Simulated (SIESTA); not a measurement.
The system is CaF2.

```
Ca F
1.0
     3.74957    0.00000    0.00000
     0.00000    3.74957    0.00000
     0.00000    0.00000    3.02289
Ca F
1 2
Cartesian
  0.0000 0.0000 1.5114
  1.8748 0.0000 0.0000
  0.0000 1.8748 0.0000
```

The cell comes from a database or a generator and needn't be the stable form of this composition.

Base run:

* Program: SIESTA 5.4.2
* Functional: PBEsol
* Potentials or basis: PseudoDojo 0.4 standard (PBEsol files)
* Basis: DZP (energy shift 0.003 Ry; two zetas on semicore shells; d shell added on Ca)
* Grid cutoff: 800 Ry
* Energy shift: 0.003 Ry
* k mesh: 7 × 7 × 9
* Occupations: fermi-dirac, width 0.05 eV
* Spin: no spin polarisation

Its results: band gap on the k mesh 4.96 eV, indirect (least direct gap 5.53 eV); pressure -4.3 GPa.

Task: The run is repeated on the same cell with these changes: functional from PBEsol to LDA; potentials or basis from PseudoDojo 0.4 standard (PBEsol files) to PseudoDojo 0.4 standard (LDA files). What comes out?

Result: Band gap on the k mesh 4.82 eV, indirect (least direct gap 5.39 eV); pressure -8.6 GPa.

Caveats: the basis of atomic orbitals isn't converged, which shifts pressures, moduli and gaps.

A k mesh can miss the band edges.

Wall-clock times with 3 atoms in the input: LDA band structure, 65 s; PBEsol band structure, 72 s. They ran on one thread of Intel Xeon Platinum 8259CL (Skylake/Cascade Lake). Launch command: `siesta < CaF2.fdf > CaF2.out 2>&1`. Each time covers all that its run computed. The hosts were shared with other jobs.
